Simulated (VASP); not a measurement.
# H4CN2O (P-42_1m) in VASP: further runs, part 2 of 2

VASP 6.6.1.

### Step 3. Electric field gradients, r2SCAN

Input file POSCAR:

```
H4CN2O
1.0
    5.5780000000      0.0000000000      0.0000000000
    0.0000000000      5.5780000000      0.0000000000
    0.0000000000      0.0000000000      4.6860000000
H C N O
8 2 4 2
Direct
    0.2596980437      0.7596980437      0.2843484922
    0.7596980437      0.7403019563      0.7156515078
    0.7403019563      0.2403019563      0.2843484922
    0.2403019563      0.2596980437      0.7156515078
    0.1437243029      0.6437243028      0.9628435535
    0.6437243028      0.8562756972      0.0371564465
    0.8562756972      0.3562756972      0.9628435535
    0.3562756972      0.1437243029      0.0371564465
    0.0000000000      0.5000000000      0.3301907582
    0.5000000000      0.0000000000      0.6698092418
    0.1460200409      0.6460200409      0.1803414648
    0.6460200409      0.8539799591      0.8196585352
    0.8539799591      0.3539799591      0.1803414648
    0.3539799591      0.1460200409      0.8196585352
    0.0000000000      0.5000000000      0.6017279744
    0.5000000000      0.0000000000      0.3982720256
```

Input file INCAR.step1:

```
  PREC = Accurate
  ENCUT = 520
  ISMEAR = -1
  SIGMA = 0.02
  LREAL = Auto
  LASPH = T
  NELM = 80
  NBANDS = 38
  GGA = PE
  ALGO = Normal
  EDIFF = 1E-4
  LWAVE = T
  LCHARG = F
```

Input file INCAR.step2:

```
  PREC = Accurate
  ENCUT = 520
  EDIFF = 1E-8
  ISMEAR = -1
  SIGMA = 0.02
  LREAL = Auto
  LASPH = T
  NELM = 80
  ALGO = Normal
  ISIF = 2
  LWAVE = F
  LCHARG = F
  METAGGA = R2SCAN
  LMIXTAU = T
  LEFG = T
  NBANDS = 38
  ISTART = 1
```

Input file KPOINTS:

```
regular mesh
0
Gamma
  4 4 5
```

Potentials or basis: VASP PAW PBE potentials, release 64 (H, C, N, O).

The run is started by

```bash
$ cat potpaw_PBE.64/H/POTCAR potpaw_PBE.64/C/POTCAR potpaw_PBE.64/N/POTCAR potpaw_PBE.64/O/POTCAR > POTCAR
$ cp INCAR.step1 INCAR
$ mpirun -np 1 vasp_std > vasp.out
$ cp INCAR.step2 INCAR
$ mpirun -np 1 vasp_std > vasp.out
```

OUTCAR:

```text
PREC = Accurate
   ENCUT = 520
   EDIFF = 1E-8
   ISMEAR = -1
   LREAL = Auto
   LASPH = T
   NELM = 80
   ISIF = 2
   METAGGA = R2SCAN
   ISTART = 1

 ion  position               nearest neighbor table
   1  0.260  0.760  0.284-  11 1.02
   2  0.760  0.740  0.716-  12 1.02
   3  0.740  0.240  0.284-  13 1.02
   4  0.240  0.260  0.716-  14 1.02
   5  0.144  0.644  0.963-  11 1.02
   6  0.644  0.856  0.037-  12 1.02
   7  0.856  0.356  0.963-  13 1.02
   8  0.356  0.144  0.037-  14 1.02
   9  0.000  0.500  0.330-  15 1.27  13 1.35  11 1.35
  10  0.500  0.000  0.670-  16 1.27  14 1.35  12 1.35
  11  0.146  0.646  0.180-   5 1.02   1 1.02   9 1.35
  12  0.646  0.854  0.820-   6 1.02   2 1.02  10 1.35
  13  0.854  0.354  0.180-   7 1.02   3 1.02   9 1.35
  14  0.354  0.146  0.820-   8 1.02   4 1.02  10 1.35
[... 987 lines left out ...]
---------------------------------------------------------------------

 Electric field gradients after diagonalization (V/A^2)
 (convention: |V_zz| > |V_xx| > |V_yy|)
----------------------------------------------------------------------
 ion       V_xx      V_yy      V_zz     asymmetry (V_yy - V_xx)/ V_zz
----------------------------------------------------------------------
   1     -19.223   -12.972    32.194       0.194
   2     -19.223   -12.972    32.194       0.194
   3     -19.223   -12.972    32.194       0.194
   4     -19.223   -12.972    32.194       0.194
   5     -19.545   -13.329    32.874       0.189
   6     -19.545   -13.329    32.874       0.189
[... 8 lines left out ...]
  15    -126.277    -1.554   127.831       0.976
  16    -126.277    -1.554   127.831       0.976
----------------------------------------------------------------------

           NMR quadrupolar parameters

 Cq : quadrupolar parameter    Cq=e*Q*V_zz/h
 eta: asymmetry parameters     (V_yy - V_xx)/ V_zz
 Q  : nuclear electric quadrupole moment in mb (millibarn)
----------------------------------------------------------------------
 ion       Cq(MHz)       eta       Q (mb)
----------------------------------------------------------------------
   1       0.078       0.194       1.000
   2       0.078       0.194       1.000
   3       0.078       0.194       1.000
   4       0.078       0.194       1.000
   5       0.079       0.189       1.000
   6       0.079       0.189       1.000
[... 8 lines left out ...]
  15       0.309       0.976       1.000
  16       0.309       0.976       1.000
----------------------------------------------------------------------
```

OUTCAR.step1:

```text
PREC = Accurate
   ENCUT = 520
   ISMEAR = -1
   LREAL = Auto
   LASPH = T
   NELM = 80
[... 964 lines left out ...]
      0.80169      3.59069      4.51188         0.000746      0.000746      0.017922
      3.59069      4.77631      0.17412         0.000746     -0.000746     -0.017922
[... 8 lines left out ...]
      0.00000      2.78900      2.81970         0.000000      0.000000      0.322859
      2.78900      0.00000      1.86630         0.000000      0.000000     -0.322859
 -----------------------------------------------------------------------------------
    total drift:                               -0.000000     -0.000000     -0.000000

  FREE ENERGIE OF THE ION-ELECTRON SYSTEM (eV)
  ---------------------------------------------------
  free  energy   TOTEN  =       -97.3675827114 eV

  energy  without entropy=      -97.3675827114  energy(sigma->0) =      -97.36758271
```

It took 5.7 min on 1 thread of Intel Xeon 6975P-C (Granite Rapids), shared host; peak memory 0.29 GiB.

Results:

```
Free energy            : -104.8090 eV
Pressure               : -2.0 GPa
Largest force          : 0.287 eV/Å
Band gap on the k mesh : 5.56 eV, direct
```

Forces on the atoms (eV/Å):
```
H   -0.183 -0.183 -0.125
H   -0.183  0.183  0.125
H    0.183  0.183 -0.125
H    0.183 -0.183  0.125
H   -0.013 -0.013  0.273
H   -0.013  0.013 -0.273
H    0.013  0.013  0.273
H    0.013 -0.013 -0.273
C    0.000  0.000 -0.124
C    0.000  0.000  0.124
N    0.030  0.030 -0.018
N    0.030 -0.030  0.018
N   -0.030 -0.030 -0.018
N   -0.030  0.030  0.018
O    0.000  0.000 -0.165
O    0.000  0.000  0.165
```

Electric field gradients, principal values (V/Å²):
| atom | Vxx | Vyy | Vzz |
| --- | --- | --- | --- |
| 1 H | -12.972 | -19.223 | 32.194 |
| 2 H | -12.972 | -19.223 | 32.194 |
| 3 H | -12.972 | -19.223 | 32.194 |
| 4 H | -12.972 | -19.223 | 32.194 |
| 5 H | -13.329 | -19.545 | 32.874 |
| 6 H | -13.329 | -19.545 | 32.874 |
| 7 H | -13.329 | -19.545 | 32.874 |
| 8 H | -13.329 | -19.545 | 32.874 |
| 9 C | -18.075 | -20.135 | 38.211 |
| 10 C | -18.075 | -20.135 | 38.211 |
| 11 N | 26.403 | 50.611 | -77.014 |
| 12 N | 26.403 | 50.611 | -77.014 |
| 13 N | 26.403 | 50.611 | -77.014 |
| 14 N | 26.403 | 50.611 | -77.014 |
| 15 O | -1.554 | -126.277 | 127.831 |
| 16 O | -1.554 | -126.277 | 127.831 |

Caveat: the PAW data sets were made with another functional, which shifts forces and pressure a little; an odd mesh through Γ misses points on the zone boundary, where band edges often lie.

### Step 4. Electric field gradients, PBE

Input file INCAR:

```
PREC = Accurate
ENCUT = 520
EDIFF = 1E-8
ISMEAR = -1
SIGMA = 0.02
LREAL = Auto
LASPH = True
NELM = 80
ALGO = Fast
ISIF = 2
LWAVE = False
LCHARG = False
GGA = PE
LEFG = True
NBANDS = 38
```

Input file KPOINTS:

```
Automatic mesh
0
Gamma
  4 4 5
```

Input file POSCAR:

```
H4CN2O
1.0
    5.5780000000      0.0000000000      0.0000000000
    0.0000000000      5.5780000000      0.0000000000
    0.0000000000      0.0000000000      4.6860000000
H C N O
8 2 4 2
Direct
    0.2547000000      0.7547000000      0.2851000000
    0.7547000000      0.7453000000      0.7149000000
    0.7453000000      0.2453000000      0.2851000000
    0.2453000000      0.2547000000      0.7149000000
    0.1431000000      0.6431000000      0.9644000000
    0.6431000000      0.8569000000      0.0356000000
    0.8569000000      0.3569000000      0.9644000000
    0.3569000000      0.1431000000      0.0356000000
    0.0000000000      0.5000000000      0.3282500000
    0.5000000000      0.0000000000      0.6717500000
    0.1447600000      0.6447600000      0.1785300000
    0.6447600000      0.8552400000      0.8214700000
    0.8552400000      0.3552400000      0.1785300000
    0.3552400000      0.1447600000      0.8214700000
    0.0000000000      0.5000000000      0.5962700000
    0.5000000000      0.0000000000      0.4037300000
```

Potentials or basis: VASP PAW PBE potentials, release 64 (H, C, N, O).

The run is started by

```bash
$ cat potpaw_PBE.64/H/POTCAR potpaw_PBE.64/C/POTCAR potpaw_PBE.64/N/POTCAR potpaw_PBE.64/O/POTCAR > POTCAR
$ mpirun -np 1 vasp_std > vasp.out
```

OUTCAR:

```text
PREC = Accurate
   ENCUT = 520
   EDIFF = 1E-8
   ISMEAR = -1
   LREAL = Auto
   LASPH = True
   NELM = 80
   ISIF = 2
   GGA = PE

 ion  position               nearest neighbor table
   1  0.255  0.755  0.285-  11 1.00
   2  0.755  0.745  0.715-  12 1.00
   3  0.745  0.245  0.285-  13 1.00
   4  0.245  0.255  0.715-  14 1.00
   5  0.143  0.643  0.964-  11 1.00
   6  0.643  0.857  0.036-  12 1.00
   7  0.857  0.357  0.964-  13 1.00
   8  0.357  0.143  0.036-  14 1.00
   9  0.000  0.500  0.328-  15 1.26  13 1.34  11 1.34
  10  0.500  0.000  0.672-  16 1.26  14 1.34  12 1.34
  11  0.145  0.645  0.179-   1 1.00   5 1.00   9 1.34
  12  0.645  0.855  0.821-   2 1.00   6 1.00  10 1.34
  13  0.855  0.355  0.179-   3 1.00   7 1.00   9 1.34
  14  0.355  0.145  0.821-   4 1.00   8 1.00  10 1.34
  15  0.000  0.500  0.596-   9 1.26
  16  0.500  0.000  0.404-  10 1.26

  LATTYP: Found a simple tetragonal cell.
 ALAT       =     5.5780000000
 C/A-ratio  =     0.8400860523

  Lattice vectors:

 A1 = (   5.5780000000,   0.0000000000,   0.0000000000)
 A2 = (   0.0000000000,   5.5780000000,   0.0000000000)
 A3 = (   0.0000000000,   0.0000000000,   4.6860000000)

Analysis of symmetry for initial positions (statically):
=====================================================================
 Subroutine PRICEL returns:
 Original cell was already a primitive cell.

 Routine SETGRP: Setting up the symmetry group for a
 simple tetragonal supercell.

 Subroutine GETGRP returns: Found  8 space group operations
 (whereof  4 operations were pure point group operations)
 out of a pool of 16 trial point group operations.

The static configuration has the point symmetry S_4 .
 The point group associated with its full space group is D_2d.

Analysis of symmetry for dynamics (positions and initial velocities):
=====================================================================
 Subroutine PRICEL returns:
 Original cell was already a primitive cell.

 Routine SETGRP: Setting up the symmetry group for a
 simple tetragonal supercell.

 Subroutine GETGRP returns: Found  8 space group operations
 (whereof  4 operations were pure point group operations)
 out of a pool of 16 trial point group operations.

The dynamic configuration has the point symmetry S_4 .
 The point group associated with its full space group is D_2d.

 Subroutine INISYM returns: Found  8 space group operations
 (whereof  4 operations are pure point group operations),
 and found     1 'primitive' translations

----------------------------------------------------------------------------------------

                                     Primitive cell

  volume of cell :     145.8006

  direct lattice vectors                    reciprocal lattice vectors
     5.578000000  0.000000000  0.000000000     0.179275726  0.000000000  0.000000000
     0.000000000  5.578000000  0.000000000     0.000000000  0.179275726  0.000000000
     0.000000000  0.000000000  4.686000000     0.000000000  0.000000000  0.213401622
[... 138 lines left out ...]
  energy-cutoff  :      520.00
  volume of cell :      145.80
 maximum number of plane-waves:      3957
 NGX is ok and might be reduce to    42
   NGX = 21   NGY = 21   NGZ = 17

 number of electron      47.9999985 magnetization

 Free energy of the ion-electron system (eV)
  ---------------------------------------------------
  ext. energy  EPLUGINS =         0.00000000
  ---------------------------------------------------
  free energy    TOTEN  =       -97.27171380 eV

  energy without entropy =      -97.27171380  energy(sigma->0) =      -97.27171380

 E-fermi :  -0.7649     XC(G=0):  -7.9064

 val. band max:       -1.1769754747   @ k =   0.0000   0.0000   0.0000
 cond. band min:       4.0006726122   @ k =   0.0000   0.0000   0.0000
 fundamental gap:      5.1776480870
 Fermi energy:        -0.7649208591

 k-point     1 :       0.0000    0.0000    0.0000
  band No.  band energies     occupation
      1     -21.7704      2.00000
      2     -21.5862      2.00000
      3     -18.2155      2.00000
      4     -18.1822      2.00000
      5     -17.1446      2.00000
      6     -17.1446      2.00000
[... 691 lines left out ...]
     35      10.6272      0.00000
     36      10.6272      0.00000
 [bands above 36 left out]

------------------------ aborting loop because EDIFF is reached ----------------------------------------

  FORCE on cell =-STRESS in cart. coord.  units (eV):
  Direction    XX          YY          ZZ          XY          YZ          ZX
  --------------------------------------------------------------------------------------
  -------------------------------------------------------------------------------------
  Total        3.5156389      3.5156389      7.4807714      0.0000000      0.0000000      0.0000000
  in kB       38.6327426     38.6327426     82.2048921      0.0000000      0.0000000      0.0000000
  external PRESSURE =      53.1567924 kB  Pullay stress =       0.0000000 kB

 VOLUME and BASIS-vectors are now :
 -----------------------------------------------------------------------------
  energy-cutoff  :      520.00
  volume of cell :      145.80
      direct lattice vectors                 reciprocal lattice vectors
     5.578000000  0.000000000  0.000000000     0.179275726  0.000000000  0.000000000
     0.000000000  5.578000000  0.000000000     0.000000000  0.179275726  0.000000000
     0.000000000  0.000000000  4.686000000     0.000000000  0.000000000  0.213401622

 POSITION                                       TOTAL-FORCE (eV/Angst)
 -----------------------------------------------------------------------------------
      1.42072      4.20972      1.33598         0.539559      0.539559      0.259821
      4.20972      4.15728      3.35002         0.539559     -0.539559     -0.259821
      4.15728      1.36828      1.33598        -0.539559     -0.539559      0.259821
      1.36828      1.42072      3.35002        -0.539559      0.539559     -0.259821
      0.79821      3.58721      4.51918         0.027594      0.027594     -0.638281
      3.58721      4.77979      0.16682         0.027594     -0.027594      0.638281
[... 8 lines left out ...]
      0.00000      2.78900      2.79412         0.000000      0.000000      1.259938
      2.78900      0.00000      1.89188         0.000000      0.000000     -1.259938
 -----------------------------------------------------------------------------------
    total drift:                                0.000000      0.000000      0.000000

  FREE ENERGIE OF THE ION-ELECTRON SYSTEM (eV)
  ---------------------------------------------------
  free  energy   TOTEN  =       -97.2717137995 eV

  energy  without entropy=      -97.2717137995  energy(sigma->0) =      -97.27171380

 Electric field gradients (V/A^2)
---------------------------------------------------------------------
 ion       V_xx      V_yy      V_zz      V_xy      V_xz      V_yz
---------------------------------------------------------------------
   1       1.013     1.013    -2.025    22.945    16.308    16.308
   2       1.013     1.013    -2.025   -22.945   -16.308    16.308
   3       1.013     1.013    -2.025    22.945   -16.308   -16.308
   4       1.013     1.013    -2.025   -22.945    16.308   -16.308
   5     -18.449   -18.449    36.897     3.160    -0.071    -0.071
   6     -18.449   -18.449    36.897    -3.160     0.071    -0.071
[... 8 lines left out ...]
  15     -59.134   -59.134   118.267   -62.875     0.000    -0.000
  16     -59.134   -59.134   118.267    62.875    -0.000     0.000
---------------------------------------------------------------------

 Electric field gradients after diagonalization (V/A^2)
 (convention: |V_zz| > |V_xx| > |V_yy|)
----------------------------------------------------------------------
 ion       V_xx      V_yy      V_zz     asymmetry (V_yy - V_xx)/ V_zz
----------------------------------------------------------------------
   1     -21.933   -15.504    37.436       0.172
   2     -21.933   -15.504    37.436       0.172
   3     -21.933   -15.504    37.436       0.172
   4     -21.933   -15.504    37.436       0.172
   5     -21.609   -15.289    36.897       0.171
   6     -21.609   -15.289    36.897       0.171
[... 8 lines left out ...]
  15     118.267     3.741  -122.009       0.939
  16     118.267     3.741  -122.009       0.939
----------------------------------------------------------------------

           NMR quadrupolar parameters

 Cq : quadrupolar parameter    Cq=e*Q*V_zz/h
 eta: asymmetry parameters     (V_yy - V_xx)/ V_zz
 Q  : nuclear electric quadrupole moment in mb (millibarn)
----------------------------------------------------------------------
 ion       Cq(MHz)       eta       Q (mb)
----------------------------------------------------------------------
   1       0.091       0.172       1.000
   2       0.091       0.172       1.000
   3       0.091       0.172       1.000
   4       0.091       0.172       1.000
   5       0.089       0.171       1.000
   6       0.089       0.171       1.000
[... 8 lines left out ...]
  15      -0.295       0.939       1.000
  16      -0.295       0.939       1.000
----------------------------------------------------------------------
```

Run time: 2.6 min. Hardware: 1 thread of Intel Xeon 6975P-C (Granite Rapids), shared host; peak memory 0.25 GiB.

What came out:

```yaml
Free_energy: -97.2717 eV
Pressure: 5.3 GPa
Largest_force: 1.260 eV/Å
Band_gap_on_the_k_mesh: 5.18 eV, direct
```

Forces in eV/Å, atoms in the order of the input:
```
H    0.540  0.540  0.260
H    0.540 -0.540 -0.260
H   -0.540 -0.540  0.260
H   -0.540  0.540 -0.260
H    0.028  0.028 -0.638
H    0.028 -0.028  0.638
H   -0.028 -0.028 -0.638
H   -0.028  0.028  0.638
C    0.000  0.000 -0.720
C    0.000  0.000  0.720
N   -0.097 -0.097  0.097
N   -0.097  0.097 -0.097
N    0.097  0.097  0.097
N    0.097 -0.097 -0.097
O    0.000  0.000  1.260
O    0.000  0.000 -1.260
```

Stress tensor (GPa, compression positive):
```
3.86 0.00 0.00
0.00 3.86 0.00
0.00 0.00 8.22
```

Levels at points of the mesh, in eV from the valence-band top:
| k point | band 21 | band 22 | band 23 | band 24 | band 25 | band 26 | band 27 | band 28 |
| --- | --- | --- | --- | --- | --- | --- | --- | --- |
| (0.00, 0.00, 0.00) | -1.05 | -0.61 | -0.61 | 0.00 | 5.18 | 6.02 | 6.02 | 8.02 |
| (0.50, 0.00, 0.00) | -0.73 | -0.73 | -0.31 | -0.31 | 5.75 | 5.75 | 6.80 | 6.80 |
| (0.50, 0.50, 0.00) | -0.65 | -0.65 | -0.24 | -0.24 | 5.63 | 5.63 | 7.19 | 7.19 |

Electric field gradients, principal values (V/Å²):
```tsv
atom	Vxx	Vyy	Vzz
1 H	-15.504	-21.933	37.436
2 H	-15.504	-21.933	37.436
3 H	-15.504	-21.933	37.436
4 H	-15.504	-21.933	37.436
5 H	-15.289	-21.609	36.897
6 H	-15.289	-21.609	36.897
7 H	-15.289	-21.609	36.897
8 H	-15.289	-21.609	36.897
9 C	-16.076	-18.730	34.806
10 C	-16.076	-18.730	34.806
11 N	26.482	48.157	-74.639
12 N	26.482	48.157	-74.639
13 N	26.482	48.157	-74.639
14 N	26.482	48.157	-74.639
15 O	3.741	118.267	-122.009
16 O	3.741	118.267	-122.009
```

Caveat: the standard files for N, O and F lose accuracy on very short bonds; an odd mesh through Γ misses points on the zone boundary, where band edges often lie; forces of over 1 eV/Å show positions far from the minimum, so gaps and moduli don't describe the material at rest. Expect the measured gap to be larger: semilocal functionals such as PBE lack the derivative discontinuity.
